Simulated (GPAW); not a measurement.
# NbIr (P4/mmm) in GPAW: notebook

The runs below take NbIr through band structure, with PBE.

All numbers are computed with GPAW 26.7.0; they aren't measurements. Logs are shortened: lines on timing, memory, paths and dates and some standing lists are left out, and cuts for length are marked. The log counts tension as positive stress, the text compression.

## Step 1: The structure

Symmetry: P4/mmm, No. 123, tetragonal system. The conventional cell has a = 2.850 Å, b = 2.850 Å, c = 3.861 Å, α = 90.00°, β = 90.00°, γ = 90.00°. Around Ir (site symmetry 4/mmm) lie 8 Nb at 2.79 Å and 4 Ir at 2.85 Å. Nb (site symmetry 4/mmm) has 8 Ir at 2.79 Å and 4 Nb at 2.85 Å as nearest neighbours.

## Step 2: Band structure, PBE

run.py

```python
from ase.dft.bandgap import bandgap
from ase.io import read, write
from ase.units import Bohr, GPa
from gpaw import GPAW, PW
from gpaw.elf import elf_from_dft_calculation

atoms = read('NbIr.xyz')

calc = GPAW(mode=PW(600),
            xc='PBE',
            kpts={'size': (9, 9, 7), 'gamma': True},
            occupations={'name': 'fermi-dirac', 'width': 0.05},
            nbands=27,
            convergence={'density': 1e-05, 'energy': 1e-05},
            maxiter=150,
            txt='gpaw.txt')
atoms.calc = calc
energy = atoms.get_potential_energy()
forces = atoms.get_forces()
stress = atoms.get_stress()
calc.write('gs.gpw')
write('result.traj', atoms)
print(f'Energy: {energy:.6f} eV')
print('Forces (eV/A):')
print(forces.round(4))
print('Stress (GPa):', (stress / GPa).round(3))
print('Fermi level:', round(calc.get_fermi_level(), 4), 'eV')
print(f'Gap: {bandgap(calc)[0]:.4f} eV, direct: {bandgap(calc, direct=True)[0]:.4f} eV')

# fields on the real-space grid
write('density.cube', atoms, data=calc.get_pseudo_density() * Bohr**3)
write('potential.cube', atoms, data=calc.get_electrostatic_potential())
write('elf.cube', atoms, data=elf_from_dft_calculation(calc).data)

path = atoms.cell.bandpath('GXMGZRAZ,XR,MA', npoints=100, eps=1e-4)
bs_calc = calc.fixed_density(kpts=path, symmetry='off', nbands=39,
                             convergence={'bands': 'CBM+6.0', 'eigenstates': 1e-6}, txt='bands.txt')
bs = bs_calc.band_structure()
bs.write('bs.json')
print(f'Gap on the path: {bandgap(bs_calc)[0]:.4f} eV')
```

NbIr.xyz

```xyz
2
Lattice="2.8503474350 0.0000000000 0.0000000000 0.0000000000 2.8503474350 0.0000000000 0.0000000000 0.0000000000 3.8610000000" Properties=species:S:1:pos:R:3 pbc="T T T"
Ir     0.0000000000      0.0000000000      0.0000000000
Nb     1.4251737175      1.4251737175      1.9305000000
```

Potentials or basis: GPAW PAW data sets (gpaw-data 1.2.1), pw.

Command:

```console
$ OMP_NUM_THREADS=1 python run.py
```

gpaw.txt:

```text
__  _  _
 | _ |_)|_||  |
 |__||  | ||/\| - 26.7.0

Input parameters:
  mode=PW(ecut=600.0),
  convergence={'density': 1e-05, 'energy': 1e-05},
  kpts=MonkhorstPack(size=(9, 9, 7), gamma=True),
  maxiter=150,
  nbands=27,
  occupations=Occupations(name='fermi-dirac', width=0.05),
  xc=XC(name='PBE')

Diagonalizing LCAO Hamiltonian
Converting LCAO to pw mode
   .------.
  /|      |
 * |      |
 | |  Nb  |
 | |      |
 | .------.
 |/      /
 Ir-----*

Atoms  # Å, Bohr magnetons
|   | symbol |        x |        y |        z |    initial magnetic moments |
|---|--------|----------|----------|----------|-----------------------------|
| 0 |     Ir | 0.000000 | 0.000000 | 0.000000 | ( 0.0000,  0.0000,  0.0000) |
| 1 |     Nb | 1.425174 | 1.425174 | 1.930500 | ( 0.0000,  0.0000,  0.0000) |

Unit cell  # Å
| periodic |        x |        y |        z |  lengths |    angles |
|----------|----------|----------|----------|----------|-----------|
|      yes | 2.850347 | 0.000000 | 0.000000 | 2.850347 | 90.000000 |
|      yes | 0.000000 | 2.850347 | 0.000000 | 2.850347 | 90.000000 |
|      yes | 0.000000 | 0.000000 | 3.861000 | 3.861000 | 90.000000 |

Number of symmetries: 16
Symmetry operations  # r_c * U_cc + t_c -> r_c
|    | kind |            matrix            |
|----|------|------------------------------|
|  0 |  E   |  1, 0, 0,  0, 1, 0,  0, 0, 1 |
|  1 |  σ   |  1, 0, 0,  0, 1, 0,  0, 0,-1 |
|  2 |  σ   |  1, 0, 0,  0,-1, 0,  0, 0, 1 |
|  3 |  C2  |  1, 0, 0,  0,-1, 0,  0, 0,-1 |
|  4 |  σ   |  0, 1, 0,  1, 0, 0,  0, 0, 1 |
|  5 |  C2  |  0, 1, 0,  1, 0, 0,  0, 0,-1 |
|  6 |  C4  |  0, 1, 0, -1, 0, 0,  0, 0, 1 |
|  7 |  S4  |  0, 1, 0, -1, 0, 0,  0, 0,-1 |
|  8 |  C4  |  0,-1, 0,  1, 0, 0,  0, 0, 1 |
|  9 |  S4  |  0,-1, 0,  1, 0, 0,  0, 0,-1 |
| 10 |  σ   |  0,-1, 0, -1, 0, 0,  0, 0, 1 |
| 11 |  C2  |  0,-1, 0, -1, 0, 0,  0, 0,-1 |
| 12 |  σ   | -1, 0, 0,  0, 1, 0,  0, 0, 1 |
| 13 |  C2  | -1, 0, 0,  0, 1, 0,  0, 0,-1 |
| 14 |  C2  | -1, 0, 0,  0,-1, 0,  0, 0, 1 |
| 15 |  i   | -1, 0, 0,  0,-1, 0,  0, 0,-1 |

BZ-sampling:
  Number of BZ points: 567
  Number of IBZ points: 60

  Monkhorst-Pack size: [9, 9, 7]
  Monkhorst-Pack shift: [0, 0, 0]

K-points  # in reciprocal-cell coordinates
|     |                                coordinates |     weight |
|-----|--------------------------------------------|------------|
|   0 | (  0.00000000,   0.00000000,   0.00000000) | 0.00176367 |
|   1 | (  0.00000000,   0.00000000,   0.14285714) | 0.00352734 |
|   2 | (  0.00000000,   0.00000000,   0.28571429) | 0.00352734 |
|   3 | (  0.00000000,   0.00000000,   0.42857143) | 0.00352734 |
|   4 | (  0.11111111,   0.00000000,   0.00000000) | 0.00705467 |
|   5 | (  0.11111111,   0.00000000,   0.14285714) | 0.01410935 |
|   6 | (  0.11111111,   0.00000000,   0.28571429) | 0.01410935 |
|   7 | (  0.11111111,   0.00000000,   0.42857143) | 0.01410935 |
|   8 | (  0.11111111,   0.11111111,   0.00000000) | 0.00705467 |
|   9 | (  0.11111111,   0.11111111,   0.14285714) | 0.01410935 |
| ... |                                            |            |
|  59 | (  0.44444444,   0.44444444,   0.42857143) | 0.01410935 |

Plane wave coefficients: 1056
Cutoff: 600.0 eV

Spin-components: 1 (collinear spins)
Bands:           27
Projectors:      12
Spin-degeneracy: 2
Datatype:        complex128

Parallelization:
  kpt:    1
  domain: 1
  band:   1

Density:
  Valence electrons: 28.0
  Components: 1
  Grid points: [18 18 24]
  Charge: 0.0  # |e|

Potential:
  Grid points: [18 18 24]

species:
  Ir:
    name:    Iridium
    Z:       77.0
    valence: 15
    core:    62
    charge:  0.0  # [|e|]
    compensation charges:
      type: gauss
      rc: 0.40  # [Å]
      lmax: 2
    cutoffs:
      filter: 2.40  # [Å]
      core: 2.36  # [Å]
    projectors
    | kind |    occ | energy [eV] | rcut [Å] |
    |------|--------|-------------|----------|
    |   6s |  2.000 |      -6.307 |    1.296 |
    |   5p |  6.000 |     -54.741 |    1.328 |
    |   6p |  0.000 |      -1.224 |    1.328 |
    |   5d |  7.000 |      -7.169 |    1.286 |
    |    s |        |      20.905 |    1.296 |
    |    d |        |      20.043 |    1.286 |

    Using partial waves for Ir as LCAO basis

  Nb:
    name:    Niobium
    Z:       41.0
    valence: 13
    core:    28
    charge:  0.0  # [|e|]
    compensation charges:
      type: gauss
      rc: 0.40  # [Å]
      lmax: 2
    cutoffs:
      filter: 2.35  # [Å]
      core: 1.51  # [Å]
    projectors
    | kind |    occ | energy [eV] | rcut [Å] |
    |------|--------|-------------|----------|
    |   4s |  2.000 |     -58.361 |    1.323 |
    |   5s |  1.000 |      -3.980 |    1.323 |
    |   4p |  6.000 |     -34.526 |    1.323 |
    |   5p |  0.000 |      -1.111 |    1.323 |
    |   4d |  4.000 |      -3.041 |    1.244 |
    |    d |        |      24.171 |    1.244 |

    Using partial waves for Nb as LCAO basis

Reference energy: -588390.997125  # eV

eigensolver:
  PPCG
  Converge bands: occupied
  niter=2

density mixing:
  MSR1-Mixer
  Pratt-step length: 0.05
  Maximum mixing coefficient: 0.75
  Old densities: 10
  SVD Regularization: 0.005
  Good broyden scale: 1.0
  Trust region scale: 1.0
  Backstep threshold: 4.0
  History deletion threshold: 6.0
  Fourier metric: weight=20.0, sigma=0.015

occupation numbers:
  Fermi-Dirac:
    width: 0.0500  # eV

poisson solver:
  ecut: 4800.0  # eV

xc functional:
  name: PBE with 2 nearest neighbor stencil

convergence criteria:
[... 6 lines left out ...]
|iter     | |      energy | eigst |  dens |
|---------|-|-------------|-------|-------|
|iter:   1| |  -22.196272 | +0.16 |       |
|iter:   2| |  -21.746300 | -2.39 | -1.09 |
|iter:   3| |  -20.876707 | -1.98 | -1.17 |
|iter:   4| |  -20.806320 | -2.50 | -1.55 |
|iter:   5| |  -20.806703 | -3.56 | -2.00 |
|iter:   6| |  -20.811353 | -3.47 | -2.27 |
|iter:   7| |  -20.811073 | -5.01 | -2.88 |
|iter:   8| |  -20.811064 | -6.10 | -3.62 |
|iter:   9| |  -20.811060c| -7.25 | -4.15 |
|iter:  10| |  -20.811059c| -7.96c| -4.93 |
|iter:  11| |  -20.811059c| -8.48c| -5.63c|

Converged in 11 steps
Energy contributions relative to reference atoms: (reference = -588390.997125)

Energy contributions:
  Kinetic:           5.656212
  Coulomb:         -10.301073
  Zero:             -0.256305
  External:          0.000000
  Xc:              -15.901659
  Entropy:          -0.016469
  Spinorbit:         0.000000
  ----------------------------
  Free energy:     -20.819294
  Extrapolated:    -20.811059

dipole moment: (-10.368878, -10.368878, -14.045389)  # |e|*Ang

Fermi level: 13.209
Eigenvalues  # (at kpt = [0.000, 0.000, 0.000])
| band index |      eig [eV] | occ [0-2] |
|------------|---------------|-----------|
|          0 |       -41.642 |     2.000 |
|        ... |               |           |
|          6 |       -17.243 |     2.000 |
|          7 |         4.788 |     2.000 |
|          8 |         7.347 |     2.000 |
|          9 |         7.757 |     2.000 |
|         10 |        10.978 |     2.000 |
|         11 |        10.978 |     2.000 |
[... 8 lines left out ...]
|         20 |        24.811 |     0.000 |
|         21 |        26.555 |     0.000 |
|        ... |               |           |
|         26 |        34.203 |     0.000 |

No gap
No difference between direct/indirect transitions

Forces  # eV/Ang
|       x |       y |       z |
|---------|---------|---------|
| 0.00000 | 0.00000 | 0.00000 |  # Ir   0
| 0.00000 | 0.00000 | 0.00000 |  # Nb   1

Stress tensor  # eV/Ang^3
|         x |         y |         z |
|-----------|-----------|-----------|
| -0.026423 |  0.000000 |  0.000000 |
|  0.000000 | -0.026423 |  0.000000 |
|  0.000000 |  0.000000 | -0.040896 |

# Writing to gs.gpw (mode='')
```

It took 80 s on 1 thread of Arm Neoverse V1, shared host; peak memory 0.29 GiB.

What came out:

```yaml
Free_energy: -20.8193 eV
Pressure: 5.0 GPa
Band_gap_along_the_path: none (metal or under the smearing width)
```

Levels at the corners of the path, in eV from the Fermi level:
```tsv
point	band 11	band 12	band 13	band 14	band 15	band 16	band 17	band 18
Γ	-2.23	-2.23	-0.93	-0.26	1.52	3.85	4.45	4.50
X	-3.21	-1.80	-1.76	-1.54	-1.00	1.18	2.69	2.79
M	-5.27	1.41	2.08	2.91	2.91	4.29	4.32	4.32
Γ	-2.23	-2.23	-0.93	-0.26	1.52	3.85	4.45	4.50
Z	-2.47	-1.96	-1.31	-1.31	-0.03	0.99	1.80	1.80
R	-2.58	-2.33	-0.42	0.53	1.28	1.66	3.58	4.38
A	-3.42	-2.11	-2.11	-1.29	1.42	2.53	5.97	6.79
Z	-2.47	-1.96	-1.31	-1.31	-0.03	0.99	1.80	1.80
X	-3.21	-1.80	-1.76	-1.54	-1.00	1.18	2.69	2.79
R	-2.58	-2.33	-0.42	0.53	1.28	1.66	3.58	4.38
M	-5.27	1.41	2.08	2.91	2.91	4.29	4.32	4.32
A	-3.42	-2.11	-2.11	-1.29	1.42	2.53	5.97	6.79
```

Caveat: spin-orbit coupling is left out, which moves the levels of the heavy elements.

## Step 3: Band structure, PBE, spin-orbit coupling, no magnetisation

run.py: that of step 2 with these lines changed.

```diff
@@ -1,6 +1,7 @@
+import numpy as np
 from ase.dft.bandgap import bandgap
 from ase.io import read, write
-from ase.units import Bohr, GPa
+from ase.units import GPa
 from gpaw import GPAW, PW
-from gpaw.elf import elf_from_dft_calculation
+from gpaw.spinorbit import soc_eigenstates
 
@@ -29,7 +30,2 @@
 
-# fields on the real-space grid
-write('density.cube', atoms, data=calc.get_pseudo_density() * Bohr**3)
-write('potential.cube', atoms, data=calc.get_electrostatic_potential())
-write('elf.cube', atoms, data=elf_from_dft_calculation(calc).data)
-
 path = atoms.cell.bandpath('GXMGZRAZ,XR,MA', npoints=100, eps=1e-4)
@@ -40 +36,7 @@
 print(f'Gap on the path: {bandgap(bs_calc)[0]:.4f} eV')
+
+soc = soc_eigenstates(bs_calc, theta=0, phi=0)
+np.savetxt('soc_bands.dat', soc.eigenvalues(), fmt='%.4f')
+mesh = soc_eigenstates('gs.gpw', theta=0, phi=0)
+np.savetxt('soc_mesh.dat', mesh.eigenvalues(), fmt='%.4f')
+print('Fermi level with spin-orbit coupling:', round(mesh.fermi_level, 4), 'eV')
```

NbIr.xyz is that of step 2.

Potentials or basis: GPAW PAW data sets (gpaw-data 1.2.1), pw.

Command:

```console
$ OMP_NUM_THREADS=1 python run.py
```

Wall time 80 s (1 thread of Arm Neoverse V1, shared host); peak memory 0.37 GiB.

It converged, with:

```yaml
Free_energy: -20.8193 eV
Pressure: 5.0 GPa
Band_gap_along_the_path: none (metal or under the smearing width)
```

Stress tensor (GPa, compression positive):
```
4.23 0.00 0.00
0.00 4.23 0.00
0.00 0.00 6.55
```

Levels at the corners of the path, in eV from the Fermi level:
```csv
point,band 26,band 27,band 28,band 29,band 30,band 31
Γ,-1.04,-0.17,-0.17,1.49,1.49,3.77
X,-1.82,-1.55,-1.55,-0.92,-0.92,1.13
M,1.93,2.29,2.29,3.48,3.48,4.23
Γ,-1.04,-0.17,-0.17,1.49,1.49,3.77
Z,-1.23,-1.19,-1.19,0.07,0.07,0.87
R,-0.48,0.36,0.36,1.45,1.45,1.61
A,-1.83,-1.25,-1.25,1.39,1.39,2.47
Z,-1.23,-1.19,-1.19,0.07,0.07,0.87
X,-1.82,-1.55,-1.55,-0.92,-0.92,1.13
R,-0.48,0.36,0.36,1.45,1.45,1.61
M,1.93,2.29,2.29,3.48,3.48,4.23
A,-1.83,-1.25,-1.25,1.39,1.39,2.47
```

Caveat: spin-orbit coupling was added after a scalar SCF, so levels and gaps hold it while energy, forces, pressure and moments don't; this program's spin-orbit splittings come out too wide for heavy elements.

## Step 4: Band structure, PBE, 13.86 Å³/atom

run.py

```python
from ase import Atoms
from ase.dft.bandgap import bandgap
from ase.io import write
from ase.units import Bohr, GPa
from gpaw import GPAW, PW
from gpaw.elf import elf_from_dft_calculation

atoms = Atoms(['Ir', 'Nb'],
              cell=[[2.6793265889, 0.0, 0.0],
                    [0.0, 2.6793265889, 0.0],
                    [0.0, 0.0, 3.861]],
              scaled_positions=[[0.0, 0.0, 0.0],
                                [0.5, 0.5, 0.5]],
              pbc=True)

calc = GPAW(mode=PW(600),
            xc='PBE',
            kpts={'size': (7, 7, 5), 'gamma': True},
            occupations={'name': 'fermi-dirac', 'width': 0.05},
            nbands=27,
            convergence={'density': 1e-05, 'energy': 1e-05},
            maxiter=150,
            txt='gpaw.txt')
atoms.calc = calc
energy = atoms.get_potential_energy()
forces = atoms.get_forces()
stress = atoms.get_stress()
calc.write('gs.gpw')
write('result.traj', atoms)
print(f'Energy: {energy:.6f} eV')
print('Forces (eV/A):')
print(forces.round(4))
print('Stress (GPa):', (stress / GPa).round(3))
print('Fermi level:', round(calc.get_fermi_level(), 4), 'eV')
print(f'Gap: {bandgap(calc)[0]:.4f} eV, direct: {bandgap(calc, direct=True)[0]:.4f} eV')

# fields on the real-space grid
write('density.cube', atoms, data=calc.get_pseudo_density() * Bohr**3)
write('potential.cube', atoms, data=calc.get_electrostatic_potential())
write('elf.cube', atoms, data=elf_from_dft_calculation(calc).data)

path = atoms.cell.bandpath('GXMGZRAZ,XR,MA', npoints=80, eps=1e-4)
bs_calc = calc.fixed_density(kpts=path, symmetry='off', nbands=38,
                             convergence={'bands': 'CBM+6.0', 'eigenstates': 1e-6}, txt='bands.txt')
bs = bs_calc.band_structure()
bs.write('bs.json')
print(f'Gap on the path: {bandgap(bs_calc)[0]:.4f} eV')
```

Command:

```console
$ OMP_NUM_THREADS=1 python run.py
```

Wall time 38 s (1 thread of Arm Neoverse V1, shared host); peak memory 0.23 GiB.

Results (log left out):

- Free energy: -20.1734 eV
- Pressure: 49.8 GPa
- Band gap along the path: none (metal or under the smearing width)

Caveat: the density grid can change from cell to cell, which puts small steps into energies and stress; spin-orbit coupling is left out, which moves the levels of the heavy elements.

## Step 5: Band structure, PBE, 14.45 Å³/atom

run.py: that of step 4 with these lines changed.

```diff
@@ -3,9 +3,8 @@
 from ase.io import write
-from ase.units import Bohr, GPa
+from ase.units import GPa
 from gpaw import GPAW, PW
-from gpaw.elf import elf_from_dft_calculation
 
 atoms = Atoms(['Ir', 'Nb'],
-              cell=[[2.6793265889, 0.0, 0.0],
-                    [0.0, 2.6793265889, 0.0],
+              cell=[[2.7363335376, 0.0, 0.0],
+                    [0.0, 2.7363335376, 0.0],
                     [0.0, 0.0, 3.861]],
@@ -36,7 +35,2 @@
 
-# fields on the real-space grid
-write('density.cube', atoms, data=calc.get_pseudo_density() * Bohr**3)
-write('potential.cube', atoms, data=calc.get_electrostatic_potential())
-write('elf.cube', atoms, data=elf_from_dft_calculation(calc).data)
-
 path = atoms.cell.bandpath('GXMGZRAZ,XR,MA', npoints=80, eps=1e-4)
```

Command:

```console
$ OMP_NUM_THREADS=1 python run.py
```

Run time: 37 s. Hardware: 1 thread of Arm Neoverse V1, shared host; peak memory 0.24 GiB.

The run converged. Its results:

```yaml
Free_energy: -20.4915 eV
Pressure: 32.0 GPa
Band_gap_along_the_path: none (metal or under the smearing width)
```

Caveat: the density grid can change from cell to cell, which puts small steps into energies and stress; spin-orbit coupling is left out, which moves the levels of the heavy elements.

## Step 6: For comparison

An earlier run on the cell as given: functional PBE; potentials or basis GPAW PAW data sets (gpaw-data 1.2.1); cutoff 600 eV; basis pw; k mesh 9 × 9 × 7; occupations fermi-dirac, width 0.05 eV; no spin polarisation.

* Pressure: 5.0 GPa
* Band gap on the k mesh: none (metal or under the smearing width)

## Step 7: The runs side by side

```csv
task,spin,band path,band points,spin axis theta (degrees),spin axis phi (degrees),soc after scf,pressure (GPa)
band structure,off,"GXMGZRAZ,XR,MA",100,-,-,-,5.0
band structure,"SOC, no magnetisation","GXMGZRAZ,XR,MA",100,0,0,second variation,5.0
single point,off,-,-,-,-,-,5.0
```

Alike in all rows: level PBE; potentials or basis GPAW PAW data sets (gpaw-data 1.2.1), pw; cell as given; k mesh 9 × 9 × 7; cutoff (eV) 600; smearing fermi-dirac 0.05 eV.

Caveats: spin-orbit coupling is left out, which moves the levels of the heavy elements (some runs); spin-orbit coupling was added after a scalar SCF, so levels and gaps hold it while energy, forces, pressure and moments don't (some runs); this program's spin-orbit splittings come out too wide for heavy elements (some runs).

Absolute energies hang on the potentials; compare differences alone.
